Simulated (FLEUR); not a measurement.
# In2Au (Fm-3m) in FLEUR: single point with PBE

Aim: the single point of In2Au with PBE.

Everything below comes from runs of FLEUR MaX-R8.1 (later development tree). Logs are shortened: lines on timing, memory, paths and dates and some standing lists are left out, and cuts for length are marked.

### 1 The structure

Symmetry: Fm-3m, No. 225, cubic system. The conventional cell has a = 6.502 Å, b = 6.502 Å, c = 6.502 Å, α = 90.00°, β = 90.00°, γ = 90.00°. Au (site symmetry m-3m) is surrounded by 8 In at 2.82 Å. In (site symmetry -43m) is surrounded by 4 Au at 2.82 Å.

### 2 Single point, PBE

Contents of inp.xml:

```xml
<?xml version="1.0" encoding="UTF-8" standalone="no"?>
<fleurInput fleurInputVersion="0.39">
   <comment>
      In2Au                                                                                               
   </comment>
   <calculationSetup>
      <cutoffs Kmax="4.14" Gmax="12.8" GmaxXC="12.8" numbands="0"/>
      <scfLoop itmax="60" minDistance="0.00001" maxIterBroyd="15" imix="Anderson" alpha="0.05" precondParam="0.0" spinf="2.0" sdNocoIR="T"/>
      <coreElectrons ctail="T" frcor="F" kcrel="0" coretail_lmax="0"/>
      <xcFunctional name="pbe" relativisticCorrections="F"/>
      <magnetism jspins="1"/>
      <soc l_soc="F" theta="0.0" phi="0.0" spav="F"/>
      <expertModes spex="0" secvar="F"/>
      <geometryOptimization l_f="F" forcealpha="1.0" forcemix="BFGS" epsdisp="0.00001" epsforce="0.00001"/>
      <ldaU l_linMix="F" mixParam="0.05" spinf="1.0"/>
   </calculationSetup>
   <cell>
      <bzIntegration valenceElectrons="61.0" mode="hist" fermiSmearingEnergy="0.00183747">
         <kPointListSelection listName="default-1"/>
         <!-- k-points included here -->
         <xi:include xmlns:xi="http://www.w3.org/2001/XInclude" href="kpts.xml"> </xi:include>
      </bzIntegration>
      <!-- symmetry operations included here -->
      <xi:include xmlns:xi="http://www.w3.org/2001/XInclude" href="sym.xml"> </xi:include>
      <bulkLattice scale="1.0">
         <bravaisMatrix>
            <row-1>    0.0000000000000000     6.1434996310745991     6.1434996310745991</row-1>
            <row-2>    6.1434996310745991     0.0000000000000000     6.1434996310745991</row-2>
            <row-3>    6.1434996310745991     6.1434996310745991     0.0000000000000000</row-3>
         </bravaisMatrix>
      </bulkLattice>
   </cell>
   <atomSpecies>
      <species name="Gold (Au)" element="Au" atomicNumber="79">
         <mtSphere radius="2.37" gridPoints="791" logIncrement="0.017"/>
         <atomicCutoffs lmax="10" lnonsphr="10"/>
         <electronConfig flipSpins="F">
            <coreConfig>(1s1/2) (2s1/2) (2p1/2) (2p3/2) (3s1/2) (3p1/2) (3p3/2) (4s1/2) (3d3/2) (3d5/2) (4p1/2) (4p3/2) (4d3/2) (4d5/2) (4f5/2) (4f7/2)</coreConfig>
            <valenceConfig>(5s1/2) (5p1/2) (5p3/2) (6s1/2) (5d3/2) (5d5/2)</valenceConfig>
            <stateOccupation state="(6s1/2)" spinUp="0.500000" spinDown="0.500000"/>
         </electronConfig>
         <energyParameters s="6" p="6" d="5" f="5"/>
         <lo type="SCLO" l="0" n="5" eDeriv="0"/>
         <lo type="SCLO" l="1" n="5" eDeriv="0"/>
         <lo type="SCLO" l="1" n="5" eDeriv="1"/>
         <lo type="SCLO" l="2" n="5" eDeriv="2"/>
         <lo type="SCLO" l="3" n="5" eDeriv="2"/>
      </species>
      <species name="Indium (In)" element="In" atomicNumber="49">
         <mtSphere radius="2.51" gridPoints="837" logIncrement="0.015"/>
         <atomicCutoffs lmax="10" lnonsphr="10"/>
         <electronConfig flipSpins="F">
            <coreConfig>(1s1/2) (2s1/2) (2p1/2) (2p3/2) (3s1/2) (3p1/2) (3p3/2) (3d3/2) (3d5/2)</coreConfig>
            <valenceConfig>(4s1/2) (4p1/2) (4p3/2) (5s1/2) (4d3/2) (4d5/2) (5p1/2) (5p3/2)</valenceConfig>
            <stateOccupation state="(5p1/2)" spinUp="0.166667" spinDown="0.166667"/>
            <stateOccupation state="(5p3/2)" spinUp="0.333333" spinDown="0.333333"/>
         </electronConfig>
         <energyParameters s="5" p="5" d="4" f="4"/>
         <lo type="SCLO" l="0" n="4" eDeriv="0"/>
         <lo type="SCLO" l="1" n="4" eDeriv="0"/>
         <lo type="SCLO" l="1" n="4" eDeriv="1"/>
         <lo type="SCLO" l="2" n="4" eDeriv="2"/>
         <lo type="SCLO" l="3" n="4" eDeriv="2"/>
      </species>
   </atomSpecies>
   <atomGroups>
      <atomGroup species="Gold (Au)">
         <relPos label="                   1">.0000000000 .0000000000 .0000000000</relPos>
         <force calculate="T" relaxXYZ="TTT"/>
      </atomGroup>
      <atomGroup species="Indium (In)">
         <relPos label="                   2">-1.000/4.000 -1.000/4.000 -1.000/4.000</relPos>
         <relPos label="                   3">1.000/4.000 1.000/4.000 1.000/4.000</relPos>
         <force calculate="T" relaxXYZ="TTT"/>
      </atomGroup>
   </atomGroups>
   <output dos="F" band="F" slice="F">
      <checks vchk="F" cdinf="F"/>
      <bandDOS minEnergy="-.5*Htr" maxEnergy="0.5*Htr" sigma="0.015" storeEVData="T"/>
      <vacuumDOS vacdos="F" integ="F" star="F" nstars="0" locx1="0.0" locy1="0.0" locx2="0.0" locy2="0.0" nstm="0" tworkf="0.0"/>
      <unfoldingBand unfoldBand="F" supercellX="1" supercellY="1" supercellZ="1"/>
      <plotting iplot="0" polar="F">
         <plot TwoD="T" vec1="  1.0  0.0  0.0" vec2="  0.0  1.0  0.0" vec3="  0.0  0.0  1.0" zero="  0.0  0.0  0.0" file="plot"/>
      </plotting>
      <chargeDensitySlicing numkpt="0" minEigenval="0.0" maxEigenval="0.0" nnne="0" pallst="F"/>
      <specialOutput eonly="F"/>
      <moessbauerParams electricFieldGradient="T" isomerShift="T" coreHyperfine="T" valenceHyperfine="T"/>
      <magneticCircularDichroism mcd="F" energyLo="-10.0" energyUp="0.0"/>
   </output>
  <!-- We include the file relax.xml here to enable relaxations (see documentation) -->
  <xi:include xmlns:xi="http://www.w3.org/2001/XInclude" href="relax.xml"> <xi:fallback/> </xi:include>
</fleurInput>
```

Contents of crystal.txt:

```
In2Au
&input cartesian=F /
0.0000000000  3.2510000000  3.2510000000
3.2510000000  0.0000000000  3.2510000000
3.2510000000  3.2510000000  0.0000000000
1.8897261246
1.0 1.0 1.0

3
79 0.0000000000  0.0000000000  0.0000000000
49 0.7500000000  0.7500000000  0.7500000000
49 0.2500000000  0.2500000000  0.2500000000

&kpt div1=7 div2=7 div3=7 gamma=T /
```

Potentials or basis: all-electron, FLAPW.

Launch:

```sh
$ inpgen -f crystal.txt -profile fastHighL
$ # inp.xml edited to the form shown
$ fleur_MPI
```

Log:

```text
Welcome to FLEUR        (www.flapw.de)
      MaX-Release 8.1          (www.max-centre.eu)

 ========== k-point set info ==========
 Selected k-point list: default-1
 k-point list type: mesh
 7 x 7 x 7
 Number of k points: 20

 ------------Calculation Setup---------------------------
 Number of MPI-tasks      :            1
 Number of PE/node        :            1
 Number of OMP-threads    :            1
 Most efficient MPI parallelization for:
           1           2           4           5          10          20
 Additional eigenvalue parallelization possible
 Number of basis functions:          672
 Approximate size of matrices (H+S) per k-point:         0.007 GB
 --------------------------------------------------------
 Iteration:     1   Distance:      11.64832025 me/bohr^3
 Iteration:     2   Distance:      10.09563468 me/bohr^3
 Iteration:     3   Distance:       4.66487695 me/bohr^3
 Iteration:     4   Distance:       3.27772964 me/bohr^3
 Iteration:     5   Distance:       1.50376690 me/bohr^3
 Iteration:     6   Distance:       0.40571579 me/bohr^3
 Iteration:     7   Distance:       0.38164366 me/bohr^3
 Iteration:     8   Distance:       0.07327524 me/bohr^3
 Iteration:     9   Distance:       0.05140140 me/bohr^3
 Iteration:    10   Distance:       0.02227006 me/bohr^3
 Iteration:    11   Distance:       0.00244133 me/bohr^3
 Iteration:    12   Distance:       0.00250071 me/bohr^3
 Iteration:    13   Distance:       0.00056592 me/bohr^3
 Iteration:    14   Distance:       0.00011228 me/bohr^3
 Iteration:    15   Distance:       0.00006768 me/bohr^3
 Iteration:    16   Distance:       0.00005611 me/bohr^3
 Iteration:    17   Distance:       0.00002743 me/bohr^3
 Iteration:    18   Distance:       0.00001222 me/bohr^3
 Iteration:    19   Distance:       0.00000271 me/bohr^3

 ********************************************************************
 Run finished successfully
 Stop message:
   all done
 ********************************************************************
```

Run time: 67 s. Hardware: 1 thread of Arm Neoverse V2, shared host; peak memory 0.07 GiB.

Results:

```yaml
Free_energy: -838504.6220 eV
Band_gap_on_the_k_mesh: none (metal or under the smearing width)
Valence_electrons_inside_the_program's_atomic_spheres: Au 17.09; In 19.19 (radii Au 2.37, In 2.51 bohr)
```

Core levels (eV from the Fermi level):
```csv
atom,levels
1 Au,"1s1/2 -80655.9, 2s1/2 -14218.2, 2p1/2 -13632.1, 2p3/2 -11796.2, 3s1/2 -3354.5, 3p1/2 -3091.5, 3p3/2 -2686.3, 4s1/2 -727.0, 3d3/2 -2250.7, 3d5/2 -2163.6, 4p1/2 -614.9, 4p3/2 -517.8, 4d3/2 -334.6, 4d5/2 -316.5, 4f5/2 -81.7, 4f7/2 -77.9"
2 In,"1s1/2 -27733.2, 2s1/2 -4148.0, 2p1/2 -3867.8, 2p3/2 -3657.0, 3s1/2 -783.9, 3p1/2 -670.9, 3p3/2 -632.8, 3d3/2 -433.0, 3d5/2 -425.2"
3 In,"1s1/2 -27733.2, 2s1/2 -4148.0, 2p1/2 -3867.8, 2p3/2 -3657.0, 3s1/2 -783.9, 3p1/2 -670.9, 3p3/2 -632.8, 3d3/2 -433.0, 3d5/2 -425.2"
```

Spin-orbit coupling is left out, which matters for the levels of Au.
